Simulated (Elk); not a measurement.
# Momentum density of ZnF₂ (P4_2/mnm)

```yaml
crystal:
  lattice:
    - [4.70480, 0.00000, 0.00000]
    - [0.00000, 4.70480, 0.00000]
    - [0.00000, 0.00000, 3.13380]
  atoms:
    - { symbol: Zn, position: [0.00000, 0.00000, 0.00000] }
    - { symbol: Zn, position: [0.50000, 0.50000, 0.50000] }
    - { symbol: F, position: [0.30240, 0.30240, 0.00000] }
    - { symbol: F, position: [0.19760, 0.80240, 0.50000] }
    - { symbol: F, position: [0.69760, 0.69760, 0.00000] }
    - { symbol: F, position: [0.80240, 0.19760, 0.50000] }
```

Level of theory, where no other is named: LDA, all-electron APW+lo in Elk 11.2.3 with local patches, scalar-relativistic. k mesh 4×4×6, Fermi-Dirac smearing of 0.027 eV, RKmax 7.5. Cell and positions are as listed in the database, not relaxed.

The momentum density of the 64 electrons in bands (cores left out) is summed up to 8 bohr⁻¹ and integrated over planes: J(p) = ∬ ρ(p) d²p⊥, in electrons a cell per bohr⁻¹, impulse approximation, no correlation correction.

Q: What are the directional profiles (Cartesian directions)?

A: 

```json
{"p (bohr⁻¹)": "0.00", "J[x]": "17.916", "J[z]": "17.878"}
{"p (bohr⁻¹)": "0.25", "J[x]": "17.512", "J[z]": "17.584"}
{"p (bohr⁻¹)": "0.50", "J[x]": "16.312", "J[z]": "16.398"}
{"p (bohr⁻¹)": "0.75", "J[x]": "14.322", "J[z]": "14.426"}
{"p (bohr⁻¹)": "1.00", "J[x]": "11.974", "J[z]": "12.067"}
{"p (bohr⁻¹)": "1.25", "J[x]": "9.760", "J[z]": "9.631"}
{"p (bohr⁻¹)": "1.50", "J[x]": "7.951", "J[z]": "7.822"}
{"p (bohr⁻¹)": "1.75", "J[x]": "6.502", "J[z]": "6.480"}
{"p (bohr⁻¹)": "2.00", "J[x]": "5.361", "J[z]": "5.400"}
{"p (bohr⁻¹)": "2.25", "J[x]": "4.400", "J[z]": "4.385"}
{"p (bohr⁻¹)": "2.50", "J[x]": "3.604", "J[z]": "3.539"}
{"p (bohr⁻¹)": "2.75", "J[x]": "2.962", "J[z]": "2.918"}
{"p (bohr⁻¹)": "3.00", "J[x]": "2.418", "J[z]": "2.422"}
{"p (bohr⁻¹)": "3.25", "J[x]": "1.980", "J[z]": "1.994"}
{"p (bohr⁻¹)": "3.50", "J[x]": "1.617", "J[z]": "1.606"}
{"p (bohr⁻¹)": "3.75", "J[x]": "1.316", "J[z]": "1.301"}
{"p (bohr⁻¹)": "4.00", "J[x]": "1.071", "J[z]": "1.068"}
```

Q: How many electrons have |p| along the first direction under 4 bohr⁻¹, and how large is the anisotropy?

A: Twice the area under J[x] is 58.74 (the cutoff trims the planes, and the coarse grid in p adds an error of a per cent or so) of 64; the rest lies at higher momentum, in the tails that orthogonality to the cores and any tightly bound shells give, or beyond the cutoff. Against J[x], the largest difference is J[z] − J[x] near p = 1.50, -0.129, or -0.7 % of J(0).

Q: What does TB-mBJ change at p = 0?

A: J[x](0) goes from 17.916 to 17.115.

Keep in mind: this read-out of Elk was held against a second program or published values on a few crystals only; momentum cutoff trims the tails of tight shells.

Of two timed runs behind this (inputs of 6 atoms), the shorter took 3.3 min of wall time and the longer 3.5 min, on 2 threads of Arm Neoverse N1. Launch command: `OMP_NUM_THREADS=2 elk`. The hosts were shared, so the times are rough.
